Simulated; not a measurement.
The system is ScGa3.

```xyz
4
Lattice="4.0950 0.0000 0.0000 0.0000 4.0950 0.0000 0.0000 0.0000 4.0950" Properties=species:S:1:pos:R:3 pbc="T T T"
Ga    2.0475    2.0475    0.0000
Ga    2.0475    0.0000    2.0475
Ga    0.0000    2.0475    2.0475
Sc    0.0000    0.0000    0.0000
```

Program: an electronic-structure code. Alike in all runs: task single point; potentials or basis built-in PAW; no spin polarisation; cell as given; k mesh 4 × 4 × 4; the mesh is coarse, so values aren't converged.

Question: Order these runs on this cell by their pressure, lowest first.
A. level HF; cutoff (eV) 420; smearing fermi-dirac 0.05 eV
B. level r2SCAN50; cutoff (eV) 500; smearing fermi-dirac 0.05 eV
C. level HSE03; cutoff (eV) 420; smearing methfessel-paxton 0.1 eV

Answer: B (-0.2 GPa), C (1.8 GPa), A (11.0 GPa).

Caveats: all runs use coarse meshes; the PAW data sets come from PBE, with cores solved anew for the run's functional, which leaves a small shift of forces and pressure; the thresholds are loose for stress.

Wall time of the runs with 4 atoms in the input: HSE03 single point, 21 s; HF single point, 32 s; r2SCAN50 single point, 36 s. They ran on 2 threads of Arm Neoverse V2. The times give a sense of scale, and aren't a controlled comparison. The hosts were shared, so the times are rough. The program was a development build.
